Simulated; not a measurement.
# AlPO₄, one structure, two calculations

Cell: a COD entry, ions relaxed with PBE at fixed cell.

Space group P3_121 (No. 152); a = 4.9410, c = 10.9500 Å, γ = 120.00°.

| site | Wyckoff | site symmetry | x | y | z |
| --- | --- | --- | --- | --- | --- |
| Al | 3a | .2. | 0.4624 | 0.0000 | 0.3333 |
| P | 3b | .2. | 0.4623 | 0.0000 | 0.8333 |
| O7 | 6c | 1 | 0.2646 | 0.4110 | 0.1196 |
| O13 | 6c | 1 | 0.2991 | 0.4130 | 0.6055 |

One atom of each set is listed.

First run. Level of theory: DFT, PBE, plane waves and PAW, scalar-relativistic, 420 eV cutoff, Γ-centred 5×5×2 k-points, Fermi–Dirac smearing 0.02 eV.

```csv
site,V_zz (10²¹ V/m²),η
Al,1.01,0.37
P,0.44,0.89
O7,10.57,0.16
O13,10.63,0.22
```

Second run. The same atoms and settings, except that the functional is r2SCAN and the cutoff is 500 eV.

**Question.** What does the second run give?

**Answer.** 

```tsv
site	V_zz	η	change of V_zz
Al	0.97	0.36	-0.04
P	0.43	0.93	-0.01
O7	10.63	0.15	+0.06
O13	10.70	0.21	+0.07
```

The largest change of V_zz is on O13, from 10.63 to 10.70. The whole tensor moves most on O7, by 0.17 along its most changed direction. In per cent, |V_zz| changes by -4 on Al, +1 on O (all sites that start above 0.5).

The database positions were far from equilibrium, so the relaxed structure may not be the compound's real one.
For the second run: The largest force is 0.4 eV/Å, so the atoms aren't at the calculated equilibrium and relaxing them would move these values. With these PAW files V_zz is typically within 2 to 3 % of all-electron values, but misses above 10 % occur on Al.

Run times: of two timed runs behind this (inputs of 18 atoms), the shorter took 81 s of wall time and the longer 2.8 min, on one thread of Intel Xeon Platinum 8488C (Sapphire Rapids). Launch command: `dft run input.yaml --threads 1 --pin off --max-ram 2560MiB --backend cpu --events-out ev --progress --plain --runs-dir out`. The hosts were shared with other jobs. The program was a development build.
